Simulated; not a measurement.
Trial inputs on YN

The reference input for the program (plane-wave DFT with PAW):

```yaml
crystal:
  lattice:
    - [0.0, 2.647993, 2.647993]
    - [2.647993, 0.0, 2.647993]
    - [2.647993, 2.647993, 0.0]
  atoms:
    - { symbol: "Y", position: [0.0, 0.0, 0.0] }
    - { symbol: "N", position: [0.75, 0.75, 0.75] }
basis:
  ecutwfc: 420
kpoints:
  mp_grid: { grid: [6, 6, 6] }
hamiltonian:
  xc: pbe
scf:
  occupations: { method: gaussian, width: 0.1 }
output:
  forces: true
  stress: true
  eigenvalues: true
```

Command:

```bash
dft run input.yaml --threads 1 --pin off --max-ram 1331MiB --backend cpu --events-out ev --progress --plain --runs-dir out
```

The run converges in 6 SCF iterations on 16 irreducible k-points: pressure -1.08 GPa, gap on the sampled k-points 2.04 eV.

Settings here are deliberately varied, not converged. Each trial's input is given as a difference from the reference's; energies are extrapolated to zero smearing where there is one, and pressure is positive in compression.

Trial 1:

```diff
 basis:
-  ecutwfc: 420
+  ecutwfc: 250
 hamiltonian:
-  xc: pbe
+  xc: r2scan
 scf:
-  occupations: { method: gaussian, width: 0.1 }
+  occupations: { method: tetrahedron }
+  max_iter: 80
+  convergence: { dr2_threshold: "1e-8 eV" }
```

What does the program give?

The run converges in 8 SCF iterations on 16 irreducible k-points: pressure -1.81 GPa (unreliable at so low a cutoff), gap on the sampled k-points 2.40 eV. It warns that the printed bands weren't solved further after the SCF; that the cutoff lies under the recommended one, 500 eV for these potentials; that the SCF threshold is loose for the stress; that forces and stress under tetrahedra may miss the energy's slope.

Trial 2:

```diff
 scf:
+  algorithm: density_mixing
+  convergence: { dr2_threshold: "1e-13 eV" }
+  max_iter: 63
```

How does this run end?

The run converges in 9 SCF iterations on 16 irreducible k-points: the reference's energy to 0.01 meV per atom, pressure -1.08 GPa, gap on the sampled k-points 2.04 eV.

Trial 3:

```diff
 hamiltonian:
+  dispersion: true
 scf:
-  occupations: { method: gaussian, width: 0.1 }
+  occupations: { method: fixed, width: 0.1 }
+  algorithm: direct_min
+  max_iter: 97
```

What does the program give?

The program refuses the input:

```text
Error: YAML parse error: error: line 15 column 15: hamiltonian.dispersion: expected `none`, `rvv10`, `d3bj`, `d3bjatm`, `d4` or a map `{method: …, s8: …, a1: …, a2_bohr: …}` (numbers without units, a2 in bohr) or `{method: …, functional: …}`, got a boolean
```

Next try, with these keys changed back:

```diff
 hamiltonian:
-  dispersion: true
```

The run converges in 5 SCF iterations on 16 irreducible k-points: the reference's energy to 0.01 meV per atom, pressure -1.08 GPa, gap on the sampled k-points 2.04 eV. It warns that the smearing width isn't read.

Trial 4:

```diff
 basis:
-  ecutwfc: 420
+  ecutwfc: 0
 kpoints:
+  band_path: { path: [VBM, CBM], npoints: 5 }
 scf:
+  max_iter: 60
```

What does the program give?

The program refuses the input:

```text
Error: invalid value for `basis.ecutwfc`: must be finite and > 0; got 0 eV
```

Next try, with these keys changed back:

```diff
 basis:
-  ecutwfc: 0
+  ecutwfc: 420
```

The run converges in 6 SCF iterations on 16 irreducible k-points: the reference's energy to 0.01 meV per atom, pressure -1.08 GPa, gap on the sampled k-points 2.04 eV.

Trial 5 (volume scaled):

```diff
 crystal:
   lattice:
-    - [0.0, 2.647993, 2.647993]
-    - [2.647993, 0.0, 2.647993]
-    - [2.647993, 2.647993, 0.0]
+    - [0.0, 2.9902281807, 2.9902281807]
+    - [2.9902281807, 0.0, 2.9902281807]
+    - [2.9902281807, 2.9902281807, 0.0]
+  symmetry: { detect: false }
 kpoints:
-  mp_grid: { grid: [6, 6, 6] }
+  mp_grid: { grid: [2, 2, 2] }
 scf:
+  n_extra_bands: 5
+  mixing: { preconditioner: kerker_dos }
+  initial_density: { chi_scale: 0, normalization: atom }
+  max_iter: 60
```

What does the program give?

The run converges in 11 SCF iterations on 8 irreducible k-points: energy 820 meV per atom above the reference, pressure -19.78 GPa, gap on the sampled k-points 1.05 eV.

Trial 6:

```diff
 crystal:
   atoms:
-    - { symbol: "Y", position: [0.0, 0.0, 0.0] }
+    - { symbol: "Y", position: [0.0094411126, -0.0094411126, 0.0094411126] }
 hamiltonian:
+  dispersion: none
 scf:
+  sigma: 0.05
+  max_iter: 96
```

What does the program give?

The program refuses the input:

```text
Error: YAML parse error: error: line 18 column 3: unknown field `sigma`, expected one of max_iter, algorithm, n_extra_bands, self_checks, convergence, lower_state_search, omitted_lower_state_checks, lower_solution_reach, mixing, occupations, eigensolver, initial_density, exx
```

Next try, without the unknown key:

```diff
 scf:
-  sigma: 0.05
```

The run converges in 6 SCF iterations on 46 irreducible k-points: pressure -0.97 GPa, largest force 0.389 eV/Å, gap on the sampled k-points 2.03 eV.